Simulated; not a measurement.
# TlNi2S2 (I4/mmm): equation of state

An exercise on one series of results from a longer session: the logs are not shown, and one member is left open.

Program: an electronic-structure code. Level of theory: DFT PBE, scalar-relativistic, plane waves, PAW. These are calculated values, not measurements.

4 further runs of the same task are left out: 4 that didn't finish.

### The system as given

It takes space group I4/mmm (No. 139, tetragonal). The conventional cell has a = 3.811 Å, b = 3.811 Å, c = 12.913 Å, α = 90.00°, β = 90.00°, γ = 90.00°. Tl (site symmetry 4/mmm) has 8 S at 3.38 Å and 8 Ni at 3.75 Å and 4 Tl at 3.81 Å as nearest neighbours. Ni (site symmetry -4m2) has 4 S at 2.25 Å as nearest neighbours. S (site symmetry 4mm) is surrounded by 4 Ni at 2.25 Å.

Structure file:

```
CELL_PARAMETERS angstrom
-1.90572 1.90572 6.45674
1.90572 -1.90572 6.45674
1.90572 1.90572 -6.45674
ATOMIC_POSITIONS crystal
Tl 0.00000 0.00000 0.00000
Ni 0.75000 0.25000 0.50000
Ni 0.25000 0.75000 0.50000
S 0.34220 0.34220 0.00000
S 0.65780 0.65780 0.00000
```

An earlier run at PBE left this cell at 18.759 Å³/atom and 0.00 GPa (10×10×10 mesh).

Volume factors to run: 0.980, 1.020, 0.960, 1.040, 1.070, 1.100, 0.945.

The first run:

Input file input.yaml:

```yaml
crystal:
  lattice:
    - [-1.8929277889, 1.8929277889, 6.4134024156]
    - [1.8929277889, -1.8929277889, 6.4134024156]
    - [1.8929277889, 1.8929277889, -6.4134024156]
  atoms:
    - { symbol: Tl, position: [0.0, 0.0, 0.0] }
    - { symbol: Ni, position: [0.75, 0.25, 0.5], spin: 0.05 }
    - { symbol: Ni, position: [0.25, 0.75, 0.5], spin: 0.05 }
    - { symbol: S, position: [0.3422004147, 0.3422004147, 0.0] }
    - { symbol: S, position: [0.6577995853, 0.6577995853, 0.0] }
basis:
  ecutwfc: 420
  ecutrho_ratio: 4
kpoints:
  mp_grid: { grid: [10, 10, 10] }
hamiltonian:
  xc: pbe
scf:
  occupations: { method: gaussian, width: 0.05 }
output:
  forces: true
  stress: true
  eigenvalues: true
  populations: true
magnetization:
  spin_polarized: true
relax:
  f_tol: 0.01
  max_steps: 40
  cell: { stress_tol: 0.1, fix: [volume] }
```

Launch:

```bash
$ dft run input.yaml --threads 4 --pin off --max-ram 7168MiB --backend cpu --events-out ev --progress --plain --runs-dir out
```

Among the steps run: Scaling the volume by 0.980; At 1.020 of the relaxed volume; Scaling the volume by 0.960; Volume × 1.040; Volume × 1.070; At 1.100 of the relaxed volume; Scaling the volume by 0.945.

One table of the session follows, with a row left open; its other results are not shown here.

It belongs to the step «Energy and pressure against volume». 

```
volume (Å³/atom)  energy (meV/atom)  pressure (GPa)
          17.728               8.25            2.74
          18.009               4.22            1.90
          18.384               1.02            0.89
          18.759               0.00            0.00
          19.135               0.90           -0.78
          19.510               3.54           -1.48
          20.073                  ?               ?
          20.635              19.96           -3.08
```

Estimate the missing values for volume (Å³/atom) = 20.073.

Worked estimate for «energy (meV/atom)». A straight line through the neighbours (19.510, 3.54) and (20.635, 19.96) gives 3.54 + (19.96 − 3.54) × (20.073 − 19.510) / (20.635 − 19.510) = 11.76; a parabola fitted to 3 rows on both sides gives 10.16.

As computed: energy (meV/atom): 10.34; pressure (GPa): -2.38. In «energy (meV/atom)» the line misses by +1.42 and the parabola by -0.18.

To keep in mind: Warnings in the runs' records: seeded moment not kept, stability check not made.

Run times: 8 of the runs behind this (inputs of 5 atoms) took 46 to 78 s of wall time each (median 53 s), on 4 threads of Arm Neoverse V2. The hosts were shared, so the times are rough. The program was a development build.
